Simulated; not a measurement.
**Defect calculation, host BP**

Method: DFT PBE, scalar-relativistic, plane waves, PAW. Run with 420 eV cutoff, 2×2×2 k-mesh, Gaussian smearing of 0.01 eV, collinear spin in charge +1, -1 alone.

Host crystal, relaxed:

```
CELL_PARAMETERS angstrom
0.00000 2.27410 2.27410
2.27410 0.00000 2.27410
2.27410 2.27410 0.00000
ATOMIC_POSITIONS crystal
B 0.00000 0.00000 0.00000
P 0.25000 0.25000 0.25000
```

Supercell of 32 atoms, rows in host cell vectors: 1 -3 1; -3 1 1; 1 1 -3. Atoms relax at the host's cell, keeping the symmetry that the supercell leaves at the site. The cell is small, so energies carry finite-size errors of tenths of an eV. The host's Kohn–Sham gap is 1.25 eV. Atoms are taken from and returned to the elements' standard states. Charged cells are corrected for image charges with the computed static dielectric tensor (mean 9.3) and aligned with the host's potential at far atoms (alignment terms reach 1.24 eV; the program doubts the alignment in some charges, where it is up to 1.24 eV). No band-filling term is added, and the Fermi level counts from the host's valence band top.

Spin-orbit coupling is left out, which matters for the bands and energies of heavy elements.

The defect is a foreign atom on a B site at (0.000, 0.000, 0.000) of the host cell.

```json
{"charge": "+1", "E_f at the valence band top (eV)": "6.03", "over the neutral state (eV)": "0.14", "moment (μB)": "0.25", "largest move (Å)": "0.39", "atoms near the site": "4 P at 2.36 Å"}
{"charge": "0", "E_f at the valence band top (eV)": "5.89", "over the neutral state (eV)": "0.00", "moment (μB)": "0.00", "largest move (Å)": "0.38", "atoms near the site": "4 P at 2.35 Å"}
{"charge": "-1", "E_f at the valence band top (eV)": "7.07", "over the neutral state (eV)": "1.18", "moment (μB)": "0.25", "largest move (Å)": "0.39", "atoms near the site": "4 P at 2.36 Å"}
```

Among the charges computed the stable one is 0 at the valence band top, changing to -1 at 1.18 eV. In charge +1 the extra carrier would gain by moving to a band edge of the host, so it isn't bound in the gap. In charge +1, -1 the cell has partly filled bands: a level of the defect may be part filled, the carrier may sit in the host's bands, or levels may cross between the k points, so transitions that involve it are doubtful. Without the alignment that the program doubts, the level (+1/0) would lie at 0.79 eV, inside the gap, so these runs don't decide whether the defect changes charge there. Without the alignment that the program doubts, the level (0/-1) would lie at 2.42 eV, outside the gap, so these runs don't decide whether the defect changes charge there. Fractional moments come from partly filled bands of the small cell.

Which element is it? Judge by the nearest distance in charge 0 and covalent radii.
A. Tl
B. Sr
C. W
D. O
E. Zr

A. The nearest neighbour is P at 2.35 Å, and the summed covalent radii with P are 1.73 Å for O, 3.02 Å for Sr, 2.52 Å for Tl, 2.69 Å for W, 2.82 Å for Zr, so Tl fits best. Bonds can miss such sums by a tenth of an ångström or more.

Timing: 7 of the runs behind this (inputs of 2 to 32 atoms) needed 0.82 to 20 s of wall time each (median 9.3 s), on 1 to 8 threads of Arm Neoverse V1 (where recorded). For example: PBE single point, 3 s on 4 threads; PBE relaxation (3 runs), 16 to 20 s each on 4 threads. Launch command of the longest: `dft run input.yaml --threads 4 --pin off --max-ram 8192MiB --backend cpu --events-out ev --progress --plain --runs-dir out`. The times give a sense of scale, and aren't a controlled comparison. Some machines were shared, and the program was a development build.
